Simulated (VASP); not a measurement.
# TlBr: convergence, band structure

TlBr, Pm-3m (no. 221), 2 atoms in the cell. R2SCAN; PAW potentials Tl_d, Br (PBE set). VASP 6.6.1.

Wanted: band energies at the path's corners within 0.006 eV; gap on the path within 0.003 eV.

What the run is for: bands; Accuracy asked: tight; Route: KPOINTS_OPT.

Band energies at the path's corners: the two highest filled and two next bands alone, counted from the valence top.

POSCAR:
```
TlBr
1.0
    3.9800000000      0.0000000000      0.0000000000
    0.0000000000      3.9800000000      0.0000000000
    0.0000000000      0.0000000000      3.9800000000
Tl Br
1 1
Direct
    0.0000000000      0.0000000000      0.0000000000
    0.5000000000      0.5000000000      0.5000000000
```

The series start from Plane-wave cutoff (eV): 270; k-point mesh: 5 × 5 × 5; k points a path segment: 12; Electronic threshold (eV): 1e-6; Precision mode (PREC): Accurate; Bands in all (NBANDS): 22. Each series keeps the choices made before it, and each single choice may use up half of a tolerance.

## Plane-wave cutoff (eV)

| Plane-wave cutoff (eV) | Band energies at the path's corners, largest deviation (eV) | Gap on the path (eV) | Time (s) |
|---|---|---|---|
| 190 | 0.0319 | 2.3151 | 23 |
| 240 | 0.0171 | 2.3014 | 24 |
| 270 | 0.0032 | 2.3014 | 26 |
| 310 | 0.0029 | 2.3017 | 27 |
| 380 | 0.0027 | 2.3023 | 61 |
| 480 (reference) | 0.0000 | 2.3045 | 60 |

Chosen: 480; the next looser run is off by more than half of the tolerance, so convergence isn't shown beyond this value.

## k-point mesh

| k-point mesh | Band energies at the path's corners, largest deviation (eV) | Gap on the path (eV) |
|---|---|---|
| 2 × 2 × 2 | 0.1490 | 2.1794 |
| 3 × 3 × 3 | 0.0044 | 2.3018 |
| 4 × 4 × 4 | 0.0077 | 2.3072 |
| 5 × 5 × 5 | 0.0025 | 2.3045 |
| 6 × 6 × 6 | 0.0004 | 2.3028 |
| 7 × 7 × 7 | 0.0002 | 2.3031 |
| 9 × 9 × 9 (reference) | 0.0000 | 2.3031 |

Chosen: 5 × 5 × 5, the loosest value from which every tighter one stays within half of the tolerance.

## k points a path segment

| k points a path segment | Band energies at the path's corners, largest deviation (eV) | Gap on the path (eV) |
|---|---|---|
| 5 | 0.0000 | 2.3045 |
| 8 | 0.0000 | 2.3045 |
| 12 | 0.0000 | 2.3045 |
| 20 | 0.0000 | 2.3045 |
| 32 (reference) | 0.0000 | 2.3045 |

Chosen: 5.

## Electronic threshold (eV)

| Electronic threshold (eV) | Band energies at the path's corners, largest deviation (eV) | Gap on the path (eV) |
|---|---|---|
| 0.001 | 0.0262 | 2.3167 |
| 0.0001 | 0.0026 | 2.3040 |
| 1e-5 | 0.0026 | 2.3041 |
| 1e-6 | 0.0028 | 2.3045 |
| 1e-7 (reference) | 0.0000 | 2.3027 |

Chosen: 1e-7; the next looser run is off by more than half of the tolerance, so convergence isn't shown beyond this value.

## Precision mode (PREC)

| Precision mode (PREC) | Band energies at the path's corners, largest deviation (eV) | Gap on the path (eV) | Time (s) |
|---|---|---|---|
| SingleN | 0.0063 | 2.2986 | 27 |
| Normal | 0.0007 | 2.3030 | 28 |
| Accurate (reference) | 0.0000 | 2.3027 | 52 |

Chosen: Normal.

## Bands in all (NBANDS)

| Bands in all (NBANDS) | Band energies at the path's corners, largest deviation (eV) | Gap on the path (eV) |
|---|---|---|
| 12 | 0.0002 | 2.3030 |
| 13 | 0.0001 | 2.3030 |
| 14 | 0.0002 | 2.3030 |
| 16 | 0.0001 | 2.3030 |
| 22 | 0.0001 | 2.3030 |
| 32 (reference) | 0.0000 | 2.3030 |

Chosen: 12.

## All choices together

| Input | Band energies at the path's corners, largest deviation (eV) | Gap on the path (eV) | Time (s) |
|---|---|---|---|
| the program's defaults (naive) | 0.0130 | 2.2944 | 5.9 |
| chosen settings | 0.0007 | 2.3030 | 18 |
| reference settings throughout | 0.0000 | 2.3031 | 257 |

The chosen settings stay within the tolerance of the reference run, but the reference itself isn't shown to be converged in: Plane-wave cutoff (eV), Electronic threshold (eV).

## The input

INCAR:
```
METAGGA = R2SCAN
ISMEAR = 0
SIGMA = 0.03
LWAVE = F
LCHARG = F
NBANDS = 12
PREC = Normal
LASPH = T
LREAL = F
ALGO = Normal
EDIFF = 1E-7
NELM = 120
GGA_COMPAT = F
ENCUT = 480
EFERMI = MIDGAP
LMIXTAU = T
```

KPOINTS:
```
Automatic mesh
0
Gamma
  5 5 5
  0 0 0
```

KPOINTS_OPT:
```
path GXMGRX,MR
5
line-mode
reciprocal
 0.0000000000  0.0000000000  0.0000000000  G
 0.0000000000  0.5000000000  0.0000000000  X

 0.0000000000  0.5000000000  0.0000000000  X
 0.5000000000  0.5000000000  0.0000000000  M

 0.5000000000  0.5000000000  0.0000000000  M
 0.0000000000  0.0000000000  0.0000000000  G

 0.0000000000  0.0000000000  0.0000000000  G
 0.5000000000  0.5000000000  0.5000000000  R

 0.5000000000  0.5000000000  0.5000000000  R
 0.0000000000  0.5000000000  0.0000000000  X

 0.5000000000  0.5000000000  0.0000000000  M
 0.5000000000  0.5000000000  0.5000000000  R
```

Commands:
```
cat potpaw_PBE.64/Tl_d/POTCAR potpaw_PBE.64/Br/POTCAR > POTCAR
mpirun -np 1 vasp_std > vasp.out
```

Limits: r2SCAN gaps are mostly well below measured ones; spin-orbit coupling is off, though it shifts bands of the heavy elements by a tenth of an eV or more; 5 points a segment give these numbers, but are too few to draw the bands.

The chosen input took VASP 6.6.1 18 s on 1 core (Intel Xeon 6975P-C (Granite Rapids)), a shared host.

## An input that fails: fixed density asked without a density file (and a path of k points in place of the mesh)

VASP's message: ERROR: charge density could not be read from file CHGCAR for ICHARG>10.

Changes against the starting input:
```
- NELM = 120
+ NELM = 84
+ ICHARG = 11
```
